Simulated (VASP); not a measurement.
Wanted: the native input for a VASP 6.6.1 run.

| Quantity | Value |
| --- | --- |
| Task | single point |
| Functional | PBE |
| Potentials or basis | VASP PAW PBE potentials, release 64 (Ta_pv, N) |
| Cutoff | 520 eV |
| k mesh | 6 × 6 × 4 |
| Occupations | gaussian, width 0.1 eV |
| Spin | no spin polarisation |
| Dipole correction | no |
| Further INCAR settings | ALGO = Fast; EDIFF = 1e-06; NBANDS = 24 |

The structure of TaN lies in POSCAR:

```
TaN
1.0
    3.0500010905      0.0000000000      0.0000000000
   -1.5250005453      2.6413784260      0.0000000000
    0.0000000000      0.0000000000      4.9400000000
Ta N
2 2
Direct
    0.3333333333      0.6666666667      0.0000000000
    0.6666666667      0.3333333333      0.5000000000
    0.3333333333      0.6666666667      0.3850000000
    0.6666666667      0.3333333333      0.8850000000
```

One way to write it, as run:

INCAR

```
SYSTEM = TaN
ALGO = Fast
EDIFF = 1E-6
ENCUT = 520
GGA = PE
ISIF = 2
ISMEAR = 0
LASPH = .True.
LCHARG = .False.
LREAL = .False.
LWAVE = .False.
NBANDS = 24
NELM = 80
PREC = Accurate
SIGMA = 0.1
```

KPOINTS

```
k-points
0
Gamma
  6 6 4
  0 0 0
```

Potentials or basis: VASP PAW PBE potentials, release 64 (Ta_pv, N).

Run with:

```bash
$ cat potpaw_PBE.64/Ta_pv/POTCAR potpaw_PBE.64/N/POTCAR > POTCAR
$ mpirun -np 1 vasp_std > vasp.out
```

It gave:

```json
{
 "Pressure": "140.9 GPa",
 "Largest force": "2.278 eV/Å",
 "Band gap on the k mesh": "none (metal or under the smearing width)"
}
```

Caveat: the k mesh is coarse (spacing up to 0.40 Å⁻¹), so the values aren't converged; the pressure on the cell as given is tens of GPa; forces of over 1 eV/Å show positions far from the minimum, so gaps and moduli don't describe the material at rest.

Run time: 30 s on 1 thread of Intel(R) Xeon(R) Platinum 8259CL CPU @ 2.50GHz (Skylake/Cascade Lake), with other jobs on the host, peak memory 0.16 GiB.
